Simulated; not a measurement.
## Field gradients of CsCdN3O6 from run to run

Cell of run 1: an entry of the Crystallography Open Database (COD), taken as it stands.

Space group R3:H (No. 146); a = 7.7305, c = 9.4170 Å, γ = 120.00°.

| site | Wyckoff | site symmetry | x | y | z |
| --- | --- | --- | --- | --- | --- |
| Cs | 3a | 3. | 0.0000 | 0.0000 | 0.5553 |
| Cd | 3a | 3. | 0.0000 | 0.0000 | 0.0194 |
| N | 9b | 1 | 0.8347 | 0.7197 | 0.2048 |
| O6 | 9b | 1 | 0.3754 | 0.8850 | 0.4945 |
| O9 | 9b | 1 | 0.9503 | 0.7279 | 0.2994 |

One atom of each set is listed; the run and its k-mesh use a cell of 11 atoms with edges of 5.46, 5.46, 5.46 Å.

Relaxed positions (PBE, cell held):

Cs (0.0000, 0.0000, 0.5556)
Cd (0.0000, 0.0000, 0.0200)
N (0.8455, 0.7223, 0.1944)
O6 (0.3435, 0.9027, 0.5071)
O9 (0.9435, 0.7149, 0.2969)

All runs are DFT with the program (plane waves and PAW, scalar-relativistic unless spin–orbit coupling is named, Γ-centred meshes, Fermi–Dirac smearing where given) in this cell.

Run 1: PBE, gradients read without the response of the cores, atoms as given; 420 eV, 4×4×4 k-points, smearing 0.02 eV.
Run 2: PBE, gradients read without the response of the cores, atoms relaxed; 420 eV, 4×4×4 k-points, smearing 0.02 eV.
Run 3: r2SCAN, gradients read without the response of the cores, at the relaxed atoms; 500 eV, 4×4×4 k-points, smearing 0.02 eV.

```json
{"run": "1", "Cs V_zz (η)": "-8.39 (0.00)", "O6 V_zz (η)": "-17.47 (0.68)", "O9 V_zz (η)": "-18.69 (0.60)"}
{"run": "2", "Cs V_zz (η)": "-0.28 (0.00)", "O6 V_zz (η)": "-17.35 (0.78)", "O9 V_zz (η)": "-18.92 (0.58)"}
{"run": "3", "Cs V_zz (η)": "?", "O6 V_zz (η)": "?", "O9 V_zz (η)": "?"}
```

V_zz in 10²¹ V/m²; 3 of the 5 sets of like atoms are followed.

**Question.** Estimate the row of run 3.

**Answer.** Cs: -0.33 (0.00); O6: -18.15 (0.78); O9: -19.73 (0.58). It lies nearest to run 2, from whose tensors on these sites it differs by 0.82 at most (largest principal value of the difference, on O9). Taken one at a time, the positions of the atoms (as given or relaxed) move the tensors on these sites by up to 10.35 (largest principal value of the change, on O9), the functional (r2SCAN with its higher cutoff) by 0.82 (O9).

Without spin–orbit coupling (the program notes it for Cs) the gradients can shift by some per cent, and by up to a factor of two, as the program warns. In runs 1, 3 the atoms aren't at the calculated equilibrium (largest force 2.1, 0.56 eV/Å). The cell isn't the equilibrium one in run 1 (calculated pressure 5 GPa), and the entry's cell may itself be off.

Time and hardware: 3 timed runs behind this (inputs of 11 atoms) needed 3.9 to 30 s of wall time each, on one thread of AMD EPYC 9R45 (Zen 5). Launch command: `dft run input.yaml --threads 1 --pin off --max-ram 3072MiB --backend cpu --events-out ev --progress --plain --runs-dir out`. The hosts were shared, and the program was a development build.
